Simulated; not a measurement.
# GaSe: the cell at several levels of theory, part 3 of 3

Plane waves. Earlier steps stand in the parts before.

**4. Relaxing with PBE-D4**

input.yaml

```yaml
crystal:
  lattice:
    - [1.8864066004, 1.0891173585, 7.9329986746]
    - [-1.8864066004, 1.0891173585, 7.9329986746]
    - [0.0, -2.178234717, 7.9329986746]
  atoms:
    - { symbol: Ga, position: [0.9484750567, 0.9484750567, 0.9484750567] }
    - { symbol: Ga, position: [0.051147993, 0.051147993, 0.051147993] }
    - { symbol: Se, position: [0.2324550734, 0.2324550734, 0.2324550734] }
    - { symbol: Se, position: [0.4339218769, 0.4339218769, 0.4339218769] }
kpoints:
  mp_grid: { grid: [8, 8, 8] }
hamiltonian:
  xc: pbe
  dispersion: d4
scf:
  occupations: { method: fermi_dirac, width: 0.02 }
relax:
  f_tol: 0.005
  cell: {}
```

On the command line:

```sh
$ dft run input.yaml --threads 4 --pin off --max-ram 7372MiB --backend cpu --events-out ev --progress --plain --runs-dir out
```

Standard output:

```text
Warning: RAYON_NUM_THREADS=4 ignored (pool sized by the plan → 4); use --threads N
basis.fft_grid_basis auto: the FFT boxes are laid along the combinations [[1, 0, -1], [0, 1, -1], [0, 0, 1]] of the cell's own vectors, 3.773, 3.773 and 8.227 Å long. The dense box has 27×27×60 points. Along the cell's own vectors, as sized, it would have 60×60×60, 4.94 times as many. Of the 6 symmetry operations that the crystal satisfies within crystal.symmetry.tolerance (time reversal apart; of a slab, those that keep its plane) the dense box along the cell's own vectors carries 6, and the one as laid loses 4 of those. basis.fft_grid_basis: typed keeps the cell's own vectors: state it where this run's energies or levels are differenced outside the engine with another run's, or held beside a run that keeps those vectors.
Engine: dft, aarch64-unknown-linux-gnu
Pseudopotentials: kind: paw
Pseudopotential: Ga, paw, valence charge 13, recommended cutoff 420 eV (normal), Ga.paw
Pseudopotential: Se, paw, valence charge 16, recommended cutoff 420 eV (normal), Se.paw
Functional definition: PBE
  parameter kappa = 0.804
  parameter beta = 0.06672455060314922
  exchange = pbe_x(kappa = kappa, mu = beta*pi^2/3)
  correlation = pbe_c(beta = beta)
Crystal: 4 atoms, lattice volume = 97.791 Å³
Basis set: ecut = 420 eV, 1929 PW (Γ), FFT grids on a1−a3, a2−a3, a3, exchange–correlation on 54×54×120 points (8 copies of the dense FFT grid, shifted against one another)
Bands: 35, of which v1, the nominal top of the filled ones, is band 29 counted from 1 (28 counted from 0)
Symmetry: 6 space group operations
Space group: R3m (ITA 160), of the structure as read, at distance tolerance 4.6e-5 Å
k-points: 65 of 512 (time reversal used)
Non-local potential: Ga, projectors of the file, l = 0: 2, l = 1: 2, l = 2: 3, l = 3: 1
Non-local potential: Se, projectors of the file, l = 0: 2, l = 1: 2, l = 2: 3, l = 3: 1
PAW form: soft (Blöchl's): semilocal exchange-correlation on the pseudo side does not see the compensation charge
PAW one-centre angular grid: Ga, 590 points (default); XC on 64 Gauss nodes
PAW one-centre angular grid: Se, 590 points (default); XC on 64 Gauss nodes
Initial density: superposition of atomic densities (neutral atoms: chi_scale 0, normalization atom), corrected by the library's trained network
Initial wavefunctions: pseudopotential atomic-orbital guess
Functional: x = pbe(κ = 0.804, μ = 0.2195149727645171), c = pbe(β = 0.06672455060314922)
SCF iter   1: F=—  HF=-18508.040731 eV  |F-HF|=—  |Δ(HF+E_count)|=         —  Δρ=1.56e-3  dr2=1.86e-3  ethr=1.77e-3  ⟨swp⟩=6.2  Hψ=8573  notcnv=0
preconditioner: auto → Resta (q_TF=auto, 2.501 Å⁻¹)  ε∞=3.5  [insulator: Δε(μ)=0.801 eV  Ē_g=14.603 eV  σ=0.020 eV  W_gap=1.00  n_scr=30 (ndim 8)  ℏωp=23.1 eV  f_vac=0.091  D(μ)=0.00/eV (n_scr^D=0)  ε∞_Penn≈3.5]
SCF iter   2: F=—  HF=-18508.039660 eV  |F-HF|=—  |Δ(HF+E_count)|=   1.07e-3  Δρ=8.74e-4  dr2=5.02e-4  ethr=3.20e-6  ⟨swp⟩=2.0  Hψ=4948  notcnv=0  defer=56
SCF iter   3: F=—  HF=-18508.039647 eV  |F-HF|=—  |Δ(HF+E_count)|=   1.31e-5  Δρ=4.17e-4  dr2=1.26e-4  ethr=8.65e-7  ⟨swp⟩=2.0  Hψ=3429  notcnv=0  defer=56
SCF iter   4: F=—  HF=-18508.039721 eV  |F-HF|=—  |Δ(HF+E_count)|=   7.49e-5  Δρ=1.17e-4  dr2=9.35e-6  ethr=2.17e-7  ⟨swp⟩=2.0  Hψ=2788  notcnv=0  defer=56
SCF iter   5: F=—  HF=-18508.039734 eV  |F-HF|=—  |Δ(HF+E_count)|=   1.30e-5  Δρ=3.18e-5  dr2=1.64e-6  ethr=1.61e-8  ⟨swp⟩=2.0  Hψ=4088  notcnv=0  defer=56
SCF iter   6: F=—  HF=-18508.039736 eV  |F-HF|=—  |Δ(HF+E_count)|=   1.67e-6  Δρ=1.70e-5  dr2=3.89e-7  ethr=2.82e-9  ⟨swp⟩=2.0  Hψ=4088  notcnv=0  defer=56
SCF iter   7: F=-18508.039737 eV  HF=-18508.039737 eV  |F-HF|=5.37e-8  |Δ(HF+E_count)|=   4.31e-7  Δρ=4.20e-6  dr2=2.59e-8  ethr=1.72e-10  ⟨swp⟩=4.9  Hψ=8670  notcnv=0
SCF 1 converged in 7 iterations: F = -18508.039737 eV  dr2 = 2.59e-8
relax step   1: F+E_penalty+E_count = -18508.03973663 eV  Δ(F+E_penalty+E_count) = +0.000e0 eV  max|allowed force component| = 1.156e-2 eV/Å  Δτ_max = 0.0000 Å  P = -0.472 GPa  Ω = 97.791 Å³  (7 SCF iters, dr2 threshold 1.00e-7 eV, accepted)
Crystal: 4 atoms, lattice volume = 95.740 Å³
Basis set: ecut = 420 eV, 1899 PW (Γ), FFT grids on a1−a3, a2−a3, a3, exchange–correlation on 54×54×120 points (8 copies of the dense FFT grid, shifted against one another)
Initial density: handed on by an earlier stage of this run
Initial wavefunctions: those handed on with the density
iter 1 solved again at ethr=3.42e-5 eV; its pass at ethr=3.10e-3 eV (dr2=1.98e-2 eV) is discarded
SCF iter   1: F=—  HF=-18508.045590 eV  |F-HF|=—  |Δ(HF+E_count)|=         —  Δρ=3.32e-3  dr2=1.95e-2  ethr=3.42e-5  ⟨swp⟩=2.0  Hψ=11219  notcnv=0
preconditioner: auto → Resta (q_TF=auto, 2.510 Å⁻¹)  ε∞=3.5  [insulator: Δε(μ)=0.793 eV  Ē_g=14.657 eV  σ=0.020 eV  W_gap=1.00  n_scr=30 (ndim 8)  ℏωp=23.4 eV  f_vac=0.069  D(μ)=0.00/eV (n_scr^D=0)  ε∞_Penn≈3.5]
SCF iter   2: F=—  HF=-18508.041345 eV  |F-HF|=—  |Δ(HF+E_count)|=   4.24e-3  Δρ=1.49e-3  dr2=1.36e-3  ethr=3.37e-5  ⟨swp⟩=2.6  Hψ=3045  notcnv=0
SCF iter   3: F=—  HF=-18508.041092 eV  |F-HF|=—  |Δ(HF+E_count)|=   2.53e-4  Δρ=5.76e-4  dr2=2.26e-4  ethr=2.35e-6  ⟨swp⟩=2.0  Hψ=4103  notcnv=0
SCF iter   4: F=—  HF=-18508.041122 eV  |F-HF|=—  |Δ(HF+E_count)|=   2.96e-5  Δρ=2.06e-4  dr2=3.73e-5  ethr=3.90e-7  ⟨swp⟩=2.0  Hψ=4339  notcnv=0
SCF iter   5: F=—  HF=-18508.041136 eV  |F-HF|=—  |Δ(HF+E_count)|=   1.37e-5  Δρ=7.77e-5  dr2=6.99e-6  ethr=6.43e-8  ⟨swp⟩=2.0  Hψ=3510  notcnv=0
SCF iter   6: F=—  HF=-18508.041140 eV  |F-HF|=—  |Δ(HF+E_count)|=   4.78e-6  Δρ=2.40e-5  dr2=7.67e-7  ethr=1.21e-8  ⟨swp⟩=2.0  Hψ=3510  notcnv=0
SCF iter   7: F=-18508.041141 eV  HF=-18508.041141 eV  |F-HF|=3.67e-7  |Δ(HF+E_count)|=   6.26e-7  Δρ=1.16e-5  dr2=1.73e-7  ethr=6.90e-10  ⟨swp⟩=4.1  Hψ=8210  notcnv=0
SCF 2 converged in 7 iterations: F = -18508.041141 eV  dr2 = 1.73e-7
relax step   2: F+E_penalty+E_count = -18508.04114128 eV  Δ(F+E_penalty+E_count) = -1.405e-3 eV  max|allowed force component| = 7.603e-2 eV/Å  Δτ_max = 0.0377 Å  P = -0.010 GPa  Ω = 95.740 Å³  energy of the carried Pulay correction = +3.708e-4 eV  (7 SCF iters, dr2 threshold 4.00e-7 eV, accepted)
Crystal: 4 atoms, lattice volume = 96.306 Å³
iter 1 solved again at ethr=5.96e-6 eV; its pass at ethr=3.10e-3 eV (dr2=3.45e-3 eV) is discarded
SCF iter   1: F=—  HF=-18508.042959 eV  |F-HF|=—  |Δ(HF+E_count)|=         —  Δρ=1.78e-3  dr2=3.32e-3  ethr=5.96e-6  ⟨swp⟩=2.3  Hψ=10574  notcnv=0
preconditioner: auto → Resta (q_TF=auto, 2.507 Å⁻¹)  ε∞=3.5  [insulator: Δε(μ)=0.843 eV  Ē_g=14.625 eV  σ=0.020 eV  W_gap=1.00  n_scr=30 (ndim 8)  ℏωp=23.3 eV  f_vac=0.077  D(μ)=0.00/eV (n_scr^D=0)  ε∞_Penn≈3.5]
SCF iter   2: F=—  HF=-18508.042129 eV  |F-HF|=—  |Δ(HF+E_count)|=   8.30e-4  Δρ=8.22e-4  dr2=4.27e-4  ethr=5.72e-6  ⟨swp⟩=2.0  Hψ=2980  notcnv=0
SCF iter   3: F=—  HF=-18508.042053 eV  |F-HF|=—  |Δ(HF+E_count)|=   7.60e-5  Δρ=2.16e-4  dr2=3.84e-5  ethr=7.36e-7  ⟨swp⟩=2.0  Hψ=4175  notcnv=0
SCF iter   4: F=—  HF=-18508.042062 eV  |F-HF|=—  |Δ(HF+E_count)|=   8.83e-6  Δρ=9.19e-5  dr2=7.28e-6  ethr=6.61e-8  ⟨swp⟩=2.0  Hψ=4160  notcnv=0
SCF iter   5: F=—  HF=-18508.042065 eV  |F-HF|=—  |Δ(HF+E_count)|=   2.83e-6  Δρ=3.80e-5  dr2=1.41e-6  ethr=1.26e-8  ⟨swp⟩=2.0  Hψ=3510  notcnv=0
SCF iter   6: F=-18508.042065 eV  HF=-18508.042065 eV  |F-HF|=1.53e-7  |Δ(HF+E_count)|=   4.54e-7  Δρ=9.95e-6  dr2=1.71e-7  ethr=6.23e-10  ⟨swp⟩=4.0  Hψ=8190  notcnv=0
SCF 3 converged in 6 iterations: F = -18508.042065 eV  dr2 = 1.71e-7
relax step   3: F+E_penalty+E_count = -18508.04206521 eV  Δ(F+E_penalty+E_count) = -9.239e-4 eV  max|allowed force component| = 3.168e-2 eV/Å  Δτ_max = 0.0209 Å  P = +0.061 GPa  Ω = 96.306 Å³  energy of the carried Pulay correction = +2.678e-4 eV  (6 SCF iters, dr2 threshold 3.61e-7 eV, accepted)
Crystal: 4 atoms, lattice volume = 96.298 Å³
iter 1 solved again at ethr=1.26e-7 eV; its pass at ethr=3.10e-3 eV (dr2=7.32e-5 eV) is discarded
SCF iter   1: F=—  HF=-18508.042199 eV  |F-HF|=—  |Δ(HF+E_count)|=         —  Δρ=4.18e-4  dr2=6.97e-5  ethr=1.26e-7  ⟨swp⟩=2.5  Hψ=10176  notcnv=0
preconditioner: auto → Resta (q_TF=auto, 2.507 Å⁻¹)  ε∞=3.5  [insulator: Δε(μ)=0.802 eV  Ē_g=14.631 eV  σ=0.020 eV  W_gap=1.00  n_scr=30 (ndim 8)  ℏωp=23.3 eV  f_vac=0.075  D(μ)=0.00/eV (n_scr^D=0)  ε∞_Penn≈3.5]
SCF iter   2: F=—  HF=-18508.042179 eV  |F-HF|=—  |Δ(HF+E_count)|=   1.93e-5  Δρ=1.96e-4  dr2=1.39e-5  ethr=1.20e-7  ⟨swp⟩=2.6  Hψ=3554  notcnv=0
SCF iter   3: F=—  HF=-18508.042178 eV  |F-HF|=—  |Δ(HF+E_count)|=   1.23e-6  Δρ=2.25e-5  dr2=2.95e-7  ethr=2.39e-8  ⟨swp⟩=2.0  Hψ=3640  notcnv=0
SCF iter   4: F=—  HF=-18508.042179 eV  |F-HF|=—  |Δ(HF+E_count)|=   3.63e-7  Δρ=1.36e-5  dr2=1.35e-7  ethr=1.08e-10  ⟨swp⟩=5.0  Hψ=9218  notcnv=0
SCF iter   5: F=-18508.042178 eV  HF=-18508.042178 eV  |F-HF|=3.66e-9  |Δ(HF+E_count)|=   8.83e-8  Δρ=2.04e-6  dr2=4.88e-9  ethr=1.08e-10  ⟨swp⟩=4.1  Hψ=8182  notcnv=0
SCF 4 converged in 5 iterations: F = -18508.042178 eV  dr2 = 4.88e-9
relax step   4: F+E_penalty+E_count = -18508.04217843 eV  Δ(F+E_penalty+E_count) = -1.132e-4 eV  max|allowed force component| = 1.307e-2 eV/Å  Δτ_max = 0.0036 Å  P = +0.001 GPa  Ω = 96.298 Å³  energy of the carried Pulay correction = +2.692e-4 eV  (5 SCF iters, dr2 threshold 6.27e-8 eV, accepted)
Crystal: 4 atoms, lattice volume = 96.287 Å³
iter 1 solved again at ethr=1.76e-8 eV; its pass at ethr=3.10e-3 eV (dr2=1.02e-5 eV) is discarded
SCF iter   1: F=—  HF=-18508.042202 eV  |F-HF|=—  |Δ(HF+E_count)|=         —  Δρ=1.79e-4  dr2=9.66e-6  ethr=1.76e-8  ⟨swp⟩=2.0  Hψ=10219  notcnv=0
preconditioner: auto → Resta (q_TF=auto, 2.507 Å⁻¹)  ε∞=3.5  [insulator: Δε(μ)=0.793 eV  Ē_g=14.630 eV  σ=0.020 eV  W_gap=1.00  n_scr=30 (ndim 8)  ℏωp=23.3 eV  f_vac=0.075  D(μ)=0.00/eV (n_scr^D=0)  ε∞_Penn≈3.5]
SCF iter   2: F=—  HF=-18508.042198 eV  |F-HF|=—  |Δ(HF+E_count)|=   3.94e-6  Δρ=8.54e-5  dr2=1.94e-6  ethr=1.67e-8  ⟨swp⟩=2.3  Hψ=3033  notcnv=0
SCF iter   3: F=—  HF=-18508.042198 eV  |F-HF|=—  |Δ(HF+E_count)|=   4.25e-8  Δρ=9.72e-6  dr2=5.80e-8  ethr=3.35e-9  ⟨swp⟩=2.0  Hψ=3510  notcnv=0
SCF iter   4: F=—  HF=-18508.042198 eV  |F-HF|=—  |Δ(HF+E_count)|=   5.52e-8  Δρ=4.14e-6  dr2=1.28e-8  ethr=1.84e-11  ⟨swp⟩=4.6  Hψ=8326  notcnv=0
SCF iter   5: F=-18508.042198 eV  HF=-18508.042198 eV  |F-HF|=6.55e-10  |Δ(HF+E_count)|=   4.37e-9  Δρ=1.06e-6  dr2=1.72e-9  ethr=1.84e-11  ⟨swp⟩=4.0  Hψ=8189  notcnv=0
SCF 5 converged in 5 iterations: F = -18508.042198 eV  dr2 = 1.72e-9
relax step   5: F+E_penalty+E_count = -18508.04219833 eV  Δ(F+E_penalty+E_count) = -1.990e-5 eV  max|allowed force component| = 2.229e-3 eV/Å  Δτ_max = 0.0013 Å  P = -0.007 GPa  Ω = 96.287 Å³  energy of the carried Pulay correction = +2.712e-4 eV  (5 SCF iters, dr2 threshold 1.07e-8 eV, accepted)
Initial wavefunctions: pseudopotential atomic-orbital guess (no wavefunctions were taken with the density)
iter 1 solved again at ethr=2.74e-7 eV; its pass at ethr=3.10e-3 eV (dr2=1.59e-4 eV) is discarded
SCF iter   1: F=—  HF=-18508.041933 eV  |F-HF|=—  |Δ(HF+E_count)|=         —  Δρ=1.59e-5  dr2=7.41e-8  ethr=2.74e-7  ⟨swp⟩=3.0  Hψ=13889  notcnv=0
eigensolver tolerance schedule: the retry pair's looser diagonalisation over-reported the residual by 2142.00 of it (diagonalisation noise at 0.23 of the residual, at the tolerance the schedule requests for it); recorded, not acted on — ethr = c·dr2/N_el stays at c = 1.0e-1
preconditioner: auto → Resta (q_TF=auto, 2.507 Å⁻¹)  ε∞=3.5  [insulator: Δε(μ)=0.794 eV  Ē_g=14.630 eV  σ=0.020 eV  W_gap=1.00  n_scr=30 (ndim 8)  ℏωp=23.3 eV  f_vac=0.076  D(μ)=0.00/eV (n_scr^D=0)  ε∞_Penn≈3.5]
SCF iter   2: F=—  HF=-18508.041933 eV  |F-HF|=—  |Δ(HF+E_count)|=   6.65e-7  Δρ=1.45e-5  dr2=8.91e-8  ethr=1.28e-10  ⟨swp⟩=2.2  Hψ=4336  notcnv=0
SCF iter   3: F=—  HF=-18508.041933 eV  |F-HF|=—  |Δ(HF+E_count)|=   1.77e-8  Δρ=3.39e-6  dr2=4.77e-9  ethr=1.28e-10  ⟨swp⟩=2.0  Hψ=3462  notcnv=0
SCF iter   4: F=—  HF=-18508.041933 eV  |F-HF|=—  |Δ(HF+E_count)|=   4.72e-9  Δρ=6.69e-7  dr2=3.87e-10  ethr=8.22e-12  ⟨swp⟩=2.0  Hψ=3510  notcnv=0
SCF iter   5: F=—  HF=-18508.041933 eV  |F-HF|=—  |Δ(HF+E_count)|=  5.82e-11  Δρ=2.65e-7  dr2=4.80e-11  ethr=1.00e-12  ⟨swp⟩=2.0  Hψ=4160  notcnv=0
SCF iter   6: F=-18508.041933 eV  HF=-18508.041933 eV  |F-HF|=7.28e-12  |Δ(HF+E_count)|=  1.49e-10  Δρ=8.54e-8  dr2=5.06e-12  ethr=1.00e-12  ⟨swp⟩=4.0  Hψ=7641  notcnv=0
SCF 6 converged in 6 iterations: F = -18508.041933 eV  dr2 = 5.06e-12
relax step   6: F+E_penalty+E_count = -18508.04193258 eV  Δ(F+E_penalty+E_count) = +2.658e-4 eV  max|allowed force component| = 2.170e-3 eV/Å  Δτ_max = 0.0000 Å  P = -0.007 GPa  Ω = 96.287 Å³  stress off target by 1.61e-2 GPa  SCF on the basis re-selected at this cell (its energy is not comparable with the rows above)  (6 SCF iters)
basis re-selected at this cell: Δ(F+E_penalty+E_count) = +2.658e-4 eV, ΔP = +0.001 GPa vs the last step (what re-selecting the basis moved, of the pressure what is left beyond the Pulay correction that the steps carried, after the strain that the cell walked since its last selection, with what the two solves' SCF thresholds leave and, on support functions, any second-order correction that the steps lacked; it is no measure of the basis error at this ecutwfc). This SCF's stress stands 1.61e-2 GPa from its target on what of the cell is left free (relax.cell.stress_tol is 5.00e-2 GPa) and its largest allowed force component is 2.17e-3 eV/Å (relax.f_tol is 5.00e-3 eV/Å): within both
SCF converged after 6 iterations
Free energy (F): -18508.041933 eV
Harris-Foulkes:  -18508.041933 eV  (|F-HF|=7.28e-12)
Internal energy: -18508.041933 eV  (E = F + TS)
E sigma→0 (E₀):  -18508.041933 eV
Fermi energy:    8.101470 eV
--- Per-component energies (eV) ---
  E_band       = -918.326609
  E_kinetic    = 468.326064
  E_local      = -9257.465544  (includes V_loc(G=0)·N_el)
  E_nonlocal   = -342.366252
  E_hartree    = 4454.473694
  E_xc         = -346.650723
  E_vxc        = -312.300243  (∫ρ·V_xc dr)
  E_paw        = -7799.636905  (= ΣΔE_a)
  E_vpaw       = -383.466593  (= ΣTr[D̂ρ^β])
  E_aug_tail   = -0.001372  (compensation charges beyond the density's cutoff)
  E_ewald      = -5683.165308
  E_disp       = -1.555588  (pairwise vdW)
  E_smearing   = -0.000000  (= −TS)
  E_closure    = 0.000000  (closes the sum)
  Σ components = -18508.041933   (vs F -18508.041933, Δ=0.00e0)
--- Forces (eV/Å), atoms counted from 1 ---
  atom   1  Ga     0.00000000    -0.00000000    -0.00173828
  atom   2  Ga     0.00000000    -0.00000000     0.00142540
  atom   3  Se     0.00000000     0.00000000     0.00217001
  atom   4  Se    -0.00000000     0.00000000    -0.00185708
  max |Σ_I F_I| component: 3.74e-8 eV/Å
--- Stress (GPa, compression-positive) ---
       -0.002227       0.000000       0.000000
        0.000000      -0.002227      -0.000000
        0.000000      -0.000000      -0.016073
  P = ⅓ Tr σ = -0.0068 GPa (-0.068 kbar)
--- Relaxed structure (5 steps of the walk, 5 accepted, 1 SCFs on fresh bases) ---
  F+E_penalty+E_count = -18508.04193258 eV   max|allowed force component| = 2.170e-3 eV/Å   (the final SCF, on the basis selected at the relaxed cell)
  cell:  # Å, volume = 96.2866 Å³
    - [1.8812931728120625, 1.0861651197476494, 7.853483868715325]
    - [-1.8812931728120625, 1.0861651197476494, 7.853483868715325]
    - [-9.667691349424645e-34, -2.1723302394952997, 7.853483868715325]
  atoms:
    - { symbol: Ga, position: [0.9481053271587421, 0.9481053271587421, 0.9481053271587423] }
    - { symbol: Ga, position: [0.05150439067738493, 0.05150439067738493, 0.051504390677384944] }
    - { symbol: Se, position: [0.2315640967932235, 0.2315640967932235, 0.23156409679322357] }
    - { symbol: Se, position: [0.4348261853706492, 0.4348261853706492, 0.4348261853706493] }
```

It took 24 s on 4 threads of Arm Neoverse V2, shared host; peak memory 0.5 GiB.

Step by step:

```csv
step,energy change (meV/atom),largest force (eV/Å),pressure (GPa),volume (Å³/atom)
1,0.0,0.0116,-0.47,24.448
2,-0.4,0.0760,-0.01,23.935
3,-0.6,0.0317,0.06,24.076
4,-0.6,0.0131,0.00,24.074
5,-0.6,0.0022,-0.01,24.072
6,-0.5,0.0022,-0.01,24.072
```

Step 6 solves the same cell on a plane-wave basis chosen anew, so the energy can jump there without a move.

The table lists every geometry solved, with passes on a fresh basis, whose energies don't compare exactly with the rows above.

```
                       before   after   change
                a (Å)   3.773   3.763  -0.27 %
                c (Å)  23.799  23.560  -1.00 %
     volume (Å³/atom)  24.448  24.072  -1.54 %
shortest distance (Å)   2.444   2.436  -0.30 %
          space group     R3m     R3m     same
```

**5. Results**

What follows sums up all 3 parts.

```
       level  a (Å)   c (Å)  volume (Å³/atom)  space group  SCF geometries
  PBE-D3(BJ)  3.773  23.799            24.448          R3m               8
r2SCAN+rVV10  3.756  24.090            24.525          R3m               6
      PBE-D4  3.763  23.560            24.072          R3m               6
```

In words: From the start to the first minimum the volume moved by -8.9 %. PBE-D4 gives the smallest cell and r2SCAN+rVV10 the largest; they differ by 1.9 % in volume, a mean of 0.6 % in length.
